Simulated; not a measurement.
MnAu:

```
Au Mn
1.0
     3.18872    0.00000    0.00000
     0.00000    3.18872    0.00000
     0.00000    0.00000    3.30986
Au Mn
1 1
Direct
  0.00000 0.00000 0.00000
  0.50000 0.50000 0.50000
```

The cell comes from a database or a generator and needn't be the stable form of this composition.

```yaml
Program: an electronic-structure code
Task: single point
Functional: PBE
Potentials_or_basis: built-in PAW
Cutoff: "420 eV (not typed: the program's choice for these potentials)"
k_mesh: 8 × 8 × 8
Occupations: fermi-dirac, width 0.05 eV
Spin: collinear spin, ferromagnetic start
Starting_moments: "[0.0, 4.0] μB"
```

On this cell: pressure -1.5 GPa; largest force under 0.003 eV/Å; net moment 4.11 μB per cell; site moments Au +0.08; Mn +3.94 μB; band gap on the k mesh none (metal or under the smearing width).

The same run follows on a disturbed copy (atoms moved at random, drawn with an rms of 0.05 Å):

```
CELL_PARAMETERS angstrom
3.18872 0.00000 0.00000
0.00000 3.18872 0.00000
0.00000 0.00000 3.30986
ATOMIC_POSITIONS crystal
Au 0.98159 0.99356 0.01002
Mn 0.49892 0.50159 0.50343
```

**Question.** What changes?

**Answer.** The energy (extrapolated to zero smearing) moves by +3.9 meV/atom; pressure -1.3 GPa; largest force 0.242 eV/Å; net moment 4.11 μB per cell; site moments Au +0.09; Mn +3.92 μB; band gap on the k mesh none (metal or under the smearing width).

Forces in eV/Å, atoms in the order of the input:
```
Au   0.204  0.095 -0.088
Mn  -0.204 -0.095  0.088
```

Stress tensor (GPa, compression positive):
```
-1.11  0.10 -0.10
 0.10 -1.02 -0.04
-0.10 -0.04 -1.68
```

Of two timed runs behind this (PBE single point; inputs of 2 atoms), the shorter took 6.4 s of wall time and the longer 33 s, on 2 threads of Arm Neoverse V1. Launch command: `dft run input.yaml --threads 2 --pin off --max-ram 5120MiB --backend cpu --events-out ev --progress --plain --runs-dir out`. The hosts were shared with other jobs. The program was a development build.
